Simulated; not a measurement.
# TaC: equation of state, part 1 of 2

How stiff is TaC, and at what volume does the pressure vanish? The cell is scaled evenly, atoms carried along, and solved with LAPW, PAW and all-electron datasets made for the crystal.

Program: an electronic-structure code. Level of theory: DFT PBE, scalar-relativistic. These are calculated values, not measurements.

1 further run of the same task is left out (set aside as unsound or not needed).

**What is known from experiment.**

Rietveld refinement of X-ray data from a commercial powder gives $a = 4.4557 \pm 0.0001$ Å at room temperature [1]. A 150 nm sputtered (111) film on sapphire, annealed at 1600 °C, is slightly rhombohedral, with a cell angle of 89.7° [2]; this describes the supported film, not the bulk cubic phase.

Magnetic susceptibility places the superconducting transition at 10.3 K both in loose powder [1] and in a flux-grown single crystal [3]. An s-wave fit to the crystal's specific heat gives a lower 9.7 K [3]. A 3 nm epitaxial (111) film on 4H-SiC has its resistive transition at 9.1 K, which the source considers consistent with stoichiometric cubic TaC [4]. Carbon vacancies, common in this carbide, lower the transition temperature.

The normal-state electronic specific-heat coefficient is $3.1 \pm 0.8$ mJ mol$^{-1}$ K$^{-2}$ for pressed powder [1]. The crystal gives 2.21 mJ mol$^{-1}$ K$^{-2}$, from a fit that left the coefficient free in case part of the sample was not superconducting [3]. Electron-phonon coupling raises this coefficient above the bare band-structure value by a factor $1+\lambda$.

The coupling constant $\lambda$, derived from the McMillan formula with $\mu^* = 0.13$, is $0.65 \pm 0.03$ for the powder [1] and 0.986 for the crystal [3]. With nearly equal transition temperatures, the difference lies in the Debye temperatures used; the larger $\lambda$ rests on a resistive one that is unusually low for so stiff a carbide, and is therefore doubtful.

Sources

[1] "Superconductivity and topological aspects of the rock-salt carbides NbC and TaC" (2020, arXiv:2006.02321)
[2] "Designing low-cost TaC virtual substrates for $Al_xGa_{1-x}N$ epitaxy" (2022, arXiv:2208.11769)
[3] "Superconductivity in centrosymmetric topological superconductor candidate TaC" (2021, arXiv:2102.02003)
[4] "Bottom-up growth of monolayer honeycomb SiC" (2023, arXiv:2301.06498)

This is context; the session makes no direct comparison.

### Step 1. Starting point

The structure is cubic, space group Fm-3m (No. 225). Conventional cell: a = 4.476 Å, b = 4.476 Å, c = 4.476 Å, α = 90.00°, β = 90.00°, γ = 90.00°. Ta (site symmetry m-3m) is surrounded by 6 C at 2.24 Å. C (site symmetry m-3m) is surrounded by 6 Ta at 2.24 Å.

As a file:

```cif
data_structure
_symmetry_space_group_name_H-M 'P 1'
_symmetry_Int_Tables_number 1
_cell_length_a 3.1648
_cell_length_b 3.1648
_cell_length_c 3.1648
_cell_angle_alpha 60.000
_cell_angle_beta 60.000
_cell_angle_gamma 60.000
_cell_volume 22.41
loop_
_atom_site_label
_atom_site_type_symbol
_atom_site_fract_x
_atom_site_fract_y
_atom_site_fract_z
_atom_site_occupancy
Ta1 Ta 0.00000 0.00000 0.00000 1
C1 C 0.50000 0.50000 0.50000 1
```

The cell was relaxed by PAW from a hypothetical start (rocksalt type); it needn't be the stable phase of this composition.

Atoms are numbered in the order of the input: Ta1, C2.

### Step 2. Volume × 0.95, LAPW

input.yaml

```yaml
crystal:
  lattice:
    - [0.0, 2.1999157028, 2.1999157028]
    - [2.1999157028, 0.0, 2.1999157028]
    - [2.1999157028, 2.1999157028, 0.0]
  atoms:
    - { symbol: Ta, position: [0.0, 0.0, 0.0] }
    - { symbol: C, position: [0.5, 0.5, 0.5] }
kpoints:
  mp_grid: { grid: [14, 14, 14] }
scf:
  occupations: { method: fermi_dirac, width: 0.03 }
hamiltonian:
  xc: pbe
  pseudopotentials: { kind: all_electron, lapw: { basis_error: 0.00025 } }
output:
  forces: true
  stress: true
  eigenvalues: true
```

Standard output, cut to the lines that bear on the results:

```text
LAPW: plane waves up to 10.180 Å⁻¹, error target 2.5e-4 eV per atom; small_component_spin mean_spin; C in spheres of 0.906 Å, 6 of its electrons in bands, Dirac shells []; Ta in spheres of 1.294 Å, 43 of its electrons in bands, Dirac shells []
[...]
Pseudopotentials: kind: all_electron
Pseudopotential: Ta, LAPW, valence charge 43, Koelling and Harmon's equation, gaussian nucleus
Pseudopotential: C, LAPW, valence charge 6, Koelling and Harmon's equation, gaussian nucleus
Functional definition: PBE
[...]
Crystal: 2 atoms, lattice volume = 21.294 Å³
Basis set: ecut = 394.81148762721733 eV, 339 PW (Γ), exchange–correlation at level 2
Bands: 30, of which v1, the nominal top of the filled ones, is band 25 counted from 1 (24 counted from 0)
Symmetry: 48 space group operations
Space group: Fm-3m (ITA 225), of the structure as read, at distance tolerance 2.8e-5 Å
k-points: 104 of 2744
[...]
SCF iter   1: F=—  HF=-425609.171432 eV  |F-HF|=—  |Δ(HF+E_count)|=         —  Δρ=1.43e-1  dr2=5.54e0  ethr=1.13e-2  ⟨swp⟩=2.0  Hψ=19005  notcnv=0
[...]
the basis was enlarged: its passes take 662.1 KiB over the memory plan, 1 of 1 planned eigensolver slots
[...]
SCF iter  10: F=-425607.091052 eV  HF=-425607.091052 eV  |F-HF|=1.33e-8  |Δ(HF+E_count)|=   5.38e-8  Δρ=6.41e-6  dr2=9.03e-9  ethr=4.87e-10  ⟨swp⟩=2.9  Hψ=9389  notcnv=0
[...]
SCF converged after 10 iterations
Free energy (F): -425607.091052 eV
[...]
E sigma→0 (E₀):  -425607.089630 eV
Entropy (-TS):   -0.002843 eV (-1.421 meV/atom)
Fermi energy:    26.243777 eV
[...]
--- Forces (eV/Å), atoms counted from 1 ---
  atom   1  Ta     0.00000000    -0.00000000    -0.00000000
  atom   2  C      0.00000000    -0.00000000    -0.00000000
[...]
--- Stress (GPa, compression-positive) ---
       18.285715       0.000000      -0.000000
        0.000000      18.285715       0.000000
       -0.000000       0.000000      18.285715
  P = ⅓ Tr σ = 18.2857 GPa (182.857 kbar)
--- Band table (eV; the first three rows and the last of 104) ---
[...]
```

Run time: 35 s. Hardware: 1 thread, shared host.

Read from it: pressure 18.29 GPa; no gap.

### Step 3. Volume × 0.95, PAW

input.yaml: that of step 2 with these lines changed.

```diff
@@ -14,3 +14,3 @@
   xc: pbe
-  pseudopotentials: { kind: all_electron, lapw: { basis_error: 0.00025 } }
+  pseudopotentials: { kind: paw }
 output:
@@ -19 +19,2 @@
   eigenvalues: true
+  efg: { contact_densities: true }
```

Standard output, cut to the lines that bear on the results:

```text
Ta: output.efg is read without spin–orbit coupling, which moves field gradients at and beside such atoms by some per cent and up to a factor of two; PAW files take it under magnetization.noncollinear and magnetization.spin_orbit
[...]
Pseudopotentials: kind: paw
Pseudopotential: Ta, paw, valence charge 13, recommended cutoff 420 eV (normal)
Pseudopotential: C, paw, valence charge 4, recommended cutoff 420 eV (normal)
[... 1 set-up line as earlier in the session ...]
[...]
Crystal: 2 atoms, lattice volume = 21.294 Å³
Basis set: ecut = 420 eV, 411 PW (Γ), exchange–correlation on 48×48×48 points (8 copies of the dense FFT grid, shifted against one another)
Bands: 13, of which v1, the nominal top of the filled ones, is band 9 counted from 1 (8 counted from 0)
[... 2 set-up lines as earlier in the session ...]
k-points: 104 of 2744
[...]
--- Forces (eV/Å), atoms counted from 1 ---
  atom   1  Ta    -0.00000000    -0.00000000    -0.00000000
  atom   2  C      0.00000000    -0.00000000     0.00000000
[...]
--- Stress (GPa, compression-positive) ---
       18.495969      -0.000000       0.000000
       -0.000000      18.495969       0.000000
        0.000000      -0.000000      18.495969
  P = ⅓ Tr σ = 18.4960 GPa (184.960 kbar)
--- PAW observables at the nuclei: V_zz in 10²¹ V/m², potentials from the cell's mean, atoms counted from 1 ---
  atom   1  Ta V_zz =    +0.000000   η = 0.0000   by run symmetry: forbidden
            electrostatic potential = -14501.687053 V   contact ρ = 8154452.496480 e/Å³
  atom   2  C  V_zz =    +0.000000   η = 0.0000   by run symmetry: forbidden
            electrostatic potential = -431.985849 V   contact ρ = 868.518308 e/Å³
--- Band table (eV; the first three rows and the last of 104) ---
  k-point 0: bands = ["-47.7840", "-14.0499", "-14.0499", "-14.0499", "5.7824", "19.4514", "19.4514", "19.4514", "20.3216", "20.3216", "20.3216", "21.5609", "21.5609"]
[...]
```

It took 3.5 s on 1 thread, shared host.

Read from it: pressure 18.50 GPa; no gap.

### Step 4. Volume × 0.95, crystal datasets

input.yaml: that of step 3 with these lines changed.

```diff
@@ -14,3 +14,3 @@
   xc: pbe
-  pseudopotentials: { kind: paw }
+  pseudopotentials: { kind: all_electron, datasets: crystal }
 output:
```

Standard output, cut to the lines that bear on the results:

```text
[...]
band count auto-derived: 22 (N_el = 31.0; filled up to band 16; 20 by the electrons, moments and atoms)
Ta: output.efg is read without spin–orbit coupling, which moves field gradients at and beside such atoms by some per cent and up to a factor of two; PAW files take it under magnetization.noncollinear and magnetization.spin_orbit
[...]
[... 1 set-up line as earlier in the session ...]
Pseudopotential: Ta, paw, valence charge 27, recommended cutoff 460 eV (normal), Koelling and Harmon's equation, gaussian nucleus
Pseudopotential: C, paw, valence charge 4, recommended cutoff 460 eV (normal), Koelling and Harmon's equation, gaussian nucleus
[... 1 set-up line as earlier in the session ...]
[...]
Crystal: 2 atoms, lattice volume = 21.294 Å³
Basis set: ecut = 460 eV, 531 PW (Γ), exchange–correlation on 48×48×48 points (8 copies of the dense FFT grid, shifted against one another)
[...]
  atom   1  Ta    -0.00000000    -0.00000000    -0.00000000
  atom   2  C      0.00000000    -0.00000000    -0.00000000
[...]
--- Stress (GPa, compression-positive) ---
       18.287697      -0.000000       0.000000
        0.000000      18.287697       0.000000
       -0.000000      -0.000000      18.287697
  P = ⅓ Tr σ = 18.2877 GPa (182.877 kbar)
--- PAW observables at the nuclei: V_zz in 10²¹ V/m², potentials from the cell's mean, atoms counted from 1 ---
  atom   1  Ta V_zz =    -0.000000   η = 0.0000   by run symmetry: forbidden
            electrostatic potential = -14501.419041 V   contact ρ = 8150592.215443 e/Å³
  atom   2  C  V_zz =    +0.000000   η = 0.0000   by run symmetry: forbidden
            electrostatic potential = -431.978962 V   contact ρ = 868.667343 e/Å³
--- Band table (eV; the first three rows and the last of 104) ---
  k-point 0: bands = ["-42.5063", "-8.7680", "-8.7680", "-8.7680", "5.7352", "5.7352", "5.7352", "5.7353", "5.7902", "5.7902", "5.7902", "11.0838", "24.7524", "24.7524", "24.7524", "25.6323", "25.6323", "25.6323", "26.8574", "26.8574"]
[...]
```

Wall time 19 s (1 thread, shared host).

In short: pressure 18.29 GPa; no gap.

### Step 5. Volume × 0.975, LAPW

input.yaml

```yaml
crystal:
  lattice:
    - [0.0, 2.2190463648, 2.2190463648]
    - [2.2190463648, 0.0, 2.2190463648]
    - [2.2190463648, 2.2190463648, 0.0]
  atoms:
    - { symbol: Ta, position: [0.0, 0.0, 0.0] }
    - { symbol: C, position: [0.5, 0.5, 0.5] }
kpoints:
  mp_grid: { grid: [14, 14, 14] }
scf:
  occupations: { method: fermi_dirac, width: 0.03 }
hamiltonian:
  xc: pbe
  pseudopotentials: { kind: all_electron, lapw: { basis_error: 0.00025 } }
output:
  forces: true
  stress: true
  eigenvalues: true
```

Standard output, cut to the lines that bear on the results:

```text
LAPW: plane waves up to 10.083 Å⁻¹, error target 2.5e-4 eV per atom; small_component_spin mean_spin; C in spheres of 0.915 Å, 6 of its electrons in bands, Dirac shells []; Ta in spheres of 1.304 Å, 43 of its electrons in bands, Dirac shells []
[...]
[... 4 set-up lines as earlier in the session ...]
[...]
Crystal: 2 atoms, lattice volume = 21.854 Å³
Basis set: ecut = 387.3354127841634 eV, 339 PW (Γ), exchange–correlation at level 2
Bands: 30, of which v1, the nominal top of the filled ones, is band 25 counted from 1 (24 counted from 0)
[... 2 set-up lines as earlier in the session ...]
k-points: 104 of 2744
[...]
SCF iter   1: F=—  HF=-425609.205155 eV  |F-HF|=—  |Δ(HF+E_count)|=         —  Δρ=1.40e-1  dr2=5.54e0  ethr=1.13e-2  ⟨swp⟩=2.0  Hψ=18878  notcnv=0
[...]
the basis was enlarged: its passes take 653.8 KiB over the memory plan, 1 of 1 planned eigensolver slots
[...]
SCF iter  10: F=-425607.137595 eV  HF=-425607.137595 eV  |F-HF|=1.01e-8  |Δ(HF+E_count)|=   7.45e-8  Δρ=9.48e-6  dr2=1.87e-8  ethr=7.82e-10  ⟨swp⟩=2.6  Hψ=9348  notcnv=0
[...]
SCF converged after 10 iterations
Free energy (F): -425607.137595 eV
[...]
E sigma→0 (E₀):  -425607.136116 eV
Entropy (-TS):   -0.002957 eV (-1.479 meV/atom)
Fermi energy:    25.532343 eV
[...]
--- Forces (eV/Å), atoms counted from 1 ---
  atom   1  Ta    -0.00000000     0.00000000    -0.00000000
  atom   2  C      0.00000000     0.00000000     0.00000000
[...]
--- Stress (GPa, compression-positive) ---
        8.541564       0.000000       0.000000
        0.000000       8.541564      -0.000000
        0.000000      -0.000000       8.541564
  P = ⅓ Tr σ = 8.5416 GPa (85.416 kbar)
--- Band table (eV; the first three rows and the last of 104) ---
[...]
```

Wall time 36 s (1 thread, shared host).

Read from it: pressure 8.54 GPa; no gap.

### Step 6. Volume × 0.975, PAW

input.yaml: that of step 5 with these lines changed.

```diff
@@ -14,3 +14,3 @@
   xc: pbe
-  pseudopotentials: { kind: all_electron, lapw: { basis_error: 0.00025 } }
+  pseudopotentials: { kind: paw }
 output:
@@ -19 +19,2 @@
   eigenvalues: true
+  efg: { contact_densities: true }
```

Standard output, cut to the lines that bear on the results:

```text
Ta: output.efg is read without spin–orbit coupling, which moves field gradients at and beside such atoms by some per cent and up to a factor of two; PAW files take it under magnetization.noncollinear and magnetization.spin_orbit
[...]
[... 4 set-up lines as earlier in the session ...]
[...]
Crystal: 2 atoms, lattice volume = 21.854 Å³
Basis set: ecut = 420 eV, 411 PW (Γ), exchange–correlation on 48×48×48 points (8 copies of the dense FFT grid, shifted against one another)
Bands: 13, of which v1, the nominal top of the filled ones, is band 9 counted from 1 (8 counted from 0)
[... 2 set-up lines as earlier in the session ...]
k-points: 104 of 2744
[...]
--- Forces (eV/Å), atoms counted from 1 ---
  atom   1  Ta    -0.00000000     0.00000000    -0.00000000
  atom   2  C      0.00000000    -0.00000000     0.00000000
[...]
--- Stress (GPa, compression-positive) ---
        8.648129      -0.000000       0.000000
       -0.000000       8.648129      -0.000000
       -0.000000       0.000000       8.648129
  P = ⅓ Tr σ = 8.6481 GPa (86.481 kbar)
--- PAW observables at the nuclei: V_zz in 10²¹ V/m², potentials from the cell's mean, atoms counted from 1 ---
  atom   1  Ta V_zz =    +0.000000   η = 0.0000   by run symmetry: forbidden
            electrostatic potential = -14500.800919 V   contact ρ = 8154447.516020 e/Å³
  atom   2  C  V_zz =    -0.000000   η = 0.0000   by run symmetry: forbidden
            electrostatic potential = -431.189608 V   contact ρ = 868.483213 e/Å³
--- Band table (eV; the first three rows and the last of 104) ---
  k-point 0: bands = ["-48.4302", "-14.7001", "-14.7001", "-14.7001", "5.3896", "18.9274", "18.9274", "18.9274", "19.7654", "19.7654", "19.7654", "20.9573", "20.9573"]
[...]
```

It took 3.5 s on 1 thread, shared host.

In short: pressure 8.65 GPa; no gap.

(Continued in part 2 of 2.)
